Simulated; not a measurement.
# CuO (Tenorite): the effect of functional

Crystal: CuO (Tenorite).

```
Cu O
1.0
     2.37550   -1.73595    0.00000
     2.37550    1.73595    0.00000
    -0.87188    0.00000    5.12602
Cu O
2 2
Direct
  0.49680 0.00320 0.50000
  0.00320 0.49680 0.00000
  0.40560 0.57140 0.75370
  0.57140 0.40560 0.25370
```

The cell isn't the ideal one: volume scaled by 1.04.

Alike in all runs:

- Program: an electronic-structure code
- Task: single point
- Potentials or basis: built-in PAW
- k mesh: 10 × 10 × 5
- Occupations: fermi-dirac, width 0.05 eV
- Spin: no spin polarisation

```tsv
functional	cutoff	pressure (GPa)	largest force (eV/Å)
LDA	420 eV (not typed: the program's choice for these potentials)	?	?
PBEsol	420 eV (not typed: the program's choice for these potentials)	-8.9	0.75
r2SCAN	500 eV (not typed: the program's choice for these potentials)	-7.8	0.72
```

**Question.** What does the run with functional LDA give?

**Answer.** Pressure -15.3 GPa; largest force 0.80 eV/Å.

Caveats: the run has no spin polarisation; the PAW data sets come from PBE, with cores solved anew for the run's functional, which leaves a small shift of forces and pressure.

Wall times with 4 atoms in the input: LDA single point, 14 s; PBEsol single point, 14 s; r2SCAN single point, 29 s. They ran on 2 threads of Intel Xeon at 2.5 GHz (Skylake/Cascade Lake). Each time covers all that its run computed. The hosts were shared with other jobs. The program was a development build.
